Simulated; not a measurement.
Crystal: CrPdO2.

```
Pd Cr O
1.0
     1.47206    0.84989    6.01940
    -1.47206    0.84989    6.01940
     0.00000   -1.69978    6.01940
Pd Cr O
1 1 2
Direct
  0.00000 0.00000 0.00000
  0.50000 0.50000 0.50000
  0.11133 0.11133 0.11133
  0.88867 0.88867 0.88867
```

The cell is a database's computed one.

```yaml
Program: an electronic-structure code
Task: relaxation of cell and atoms
Functional: RPBE
Potentials_or_basis: built-in PAW
Cutoff: "420 eV (not typed: the program's choice for these potentials)"
k_mesh: 10 × 10 × 10
Occupations: fermi-dirac, width 0.05 eV
Spin: collinear spin, ferromagnetic start
Starting_moments: "[0.0, 3.0, 0.0, 0.0] μB"
```

At the start: volume 11.30 Å³/atom.

Task: Where does the relaxation end?

Result: It ends after 7 steps and the volume is 11.90 Å³/atom (+5.4 %); space group R-3m (No. 166, to 0.05 Å); moment 2.82 μB per cell.

Step by step:
```tsv
step	energy change (eV)	largest force (eV/Å)	volume (Å³)
1	0.0000	0.0871	45.18
2	-0.0518	0.0689	46.87
3	-0.0554	0.0257	47.45
4	-0.0553	0.0034	47.51
5	-0.0656	0.0030	47.51
6	-0.0654	0.0015	47.62
7	-0.0658	0.0019	47.62
```

Final structure:
```cif
data_structure
_symmetry_space_group_name_H-M 'P 1'
_symmetry_Int_Tables_number 1
_cell_length_a 6.3258
_cell_length_b 6.3258
_cell_length_c 6.3258
_cell_angle_alpha 27.494
_cell_angle_beta 27.494
_cell_angle_gamma 27.494
_cell_volume 47.62
loop_
_atom_site_label
_atom_site_type_symbol
_atom_site_fract_x
_atom_site_fract_y
_atom_site_fract_z
_atom_site_occupancy
Pd1 Pd 0.00000 0.00000 0.00000 1
Cr1 Cr 0.50000 0.50000 0.50000 1
O1 O 0.11221 0.11221 0.11221 1
O2 O 0.88779 0.88779 0.88779 1
```

Caveat: the plane-wave basis is chosen anew once the cell has moved, so the energies of steps on either side of that aren't comparable; the pressure holds a Pulay correction of +0.5 GPa for the finite cutoff; a cell with one magnetic atom can't hold antiferromagnetic order, which such compounds often take; the PAW data sets come from PBE, with cores solved anew for the run's functional, which leaves a small shift of forces and pressure.

The RPBE cell relaxation behind this (4 atoms in its input) took 46 s of wall time on 2 threads of Intel Xeon Platinum 8375C (Ice Lake), with a peak memory of 0.61 GiB. The command was `dft run input.yaml --threads 2 --pin off --max-ram 5632MiB --backend cpu --events-out ev --progress --plain --runs-dir out`. The host was shared with other jobs. The program was a development build.
